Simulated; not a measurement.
Input, command and steps of a relaxation.

```yaml
crystal:
  lattice:
    - [1.6169075847, 0.9335220293, 5.6086817541]
    - [-1.6169075847, 0.9335220293, 5.6086817541]
    - [0.0, -1.8670440586, 5.6086817541]
  atoms:
    - { symbol: Na, position: [0.5, 0.5, 0.5] }
    - { symbol: Sc, position: [0.0, 0.0, 0.0] }
    - { symbol: O, position: [0.2667159015, 0.2667159015, 0.2667159015] }
    - { symbol: O, position: [0.7332840985, 0.7332840985, 0.7332840985] }
basis:
  ecutwfc: 420
kpoints:
  mp_grid: { grid: [9, 9, 9] }
hamiltonian:
  xc: pbe
scf:
  occupations: { method: gaussian, width: 0.02 }
output:
  forces: true
  stress: true
  eigenvalues: true
  write_density: true
  write_potential: true
  elf: true
  volumetric_format: npy
relax:
  adjacent_minimum: "off"
  f_tol: 0.01
  max_steps: 30
  cell: { stress_tol: 0.1, fix: [volume] }
```

```bash
dft run input.yaml --threads 1 --pin off --max-ram 2560MiB --backend cpu --events-out ev --progress --plain --runs-dir out
```

Method: DFT PBE, scalar-relativistic, plane waves, PAW.

The volume is held at 1.06 times that of the relaxed cell.

Of 5 frames 4 are shown, positions in Å and forces in eV/Å; the SCF threshold varies from step to step. Steps run on the plane waves of an earlier cell, with a Pulay correction in the pressure. The basis is chosen afresh for the last frame, the zero of the energies, and at times for earlier ones too; energy and pressure step there, also at an unchanged geometry.

```xyz
4
Lattice="1.6169 0.9335 5.6087 -1.6169 0.9335 5.6087 0.0000 -1.8670 5.6087" Properties=species:S:1:pos:R:3:forces:R:3 pbc="T T T" step=1 free_energy_over_end_meV_per_atom=0.97 pressure_GPa=-5.97
Na    0.0000    0.0000    8.4130    0.0000    0.0000    0.0000
Sc    0.0000    0.0000    0.0000    0.0000    0.0000    0.0000
O     0.0000    0.0000    4.4878    0.0000    0.0000    0.2103
O     0.0000    0.0000   12.3383    0.0000    0.0000   -0.2103
4
Lattice="1.6143 0.9320 5.6270 -1.6143 0.9320 5.6270 0.0000 -1.8640 5.6270" Properties=species:S:1:pos:R:3:forces:R:3 pbc="T T T" step=2 free_energy_over_end_meV_per_atom=0.03 pressure_GPa=-5.20
Na    0.0000    0.0000    8.4404    0.0000    0.0000    0.0000
Sc    0.0000    0.0000    0.0000    0.0000    0.0000    0.0000
O     0.0000    0.0000    4.5177    0.0000    0.0000    0.0066
O     0.0000    0.0000   12.3632    0.0000    0.0000   -0.0066
4
Lattice="1.6130 0.9313 5.6356 -1.6130 0.9313 5.6356 0.0000 -1.8626 5.6356" Properties=species:S:1:pos:R:3:forces:R:3 pbc="T T T" step=3 free_energy_over_end_meV_per_atom=0.02 pressure_GPa=-5.14
Na    0.0000    0.0000    8.4535    0.0000    0.0000    0.0000
Sc    0.0000    0.0000    0.0000    0.0000    0.0000    0.0000
O     0.0000    0.0000    4.5252    0.0000    0.0000    0.0059
O     0.0000    0.0000   12.3817    0.0000    0.0000   -0.0059
4
Lattice="1.6136 0.9316 5.6320 -1.6136 0.9316 5.6320 0.0000 -1.8632 5.6320" Properties=species:S:1:pos:R:3:forces:R:3 pbc="T T T" step=5 free_energy_over_end_meV_per_atom=0.00 pressure_GPa=-5.14
Na    0.0000    0.0000    8.4480    0.0000    0.0000    0.0000
Sc    0.0000    0.0000    0.0000    0.0000    0.0000    0.0000
O     0.0000    0.0000    4.5225    0.0000    0.0000    0.0003
O     0.0000    0.0000   12.3735    0.0000    0.0000   -0.0003
```

Time: 84 s on 1 thread of Intel(R) Xeon(R) Processor @ 2.50GHz (Skylake/Cascade Lake) (shared host), peak memory 0.42 GiB.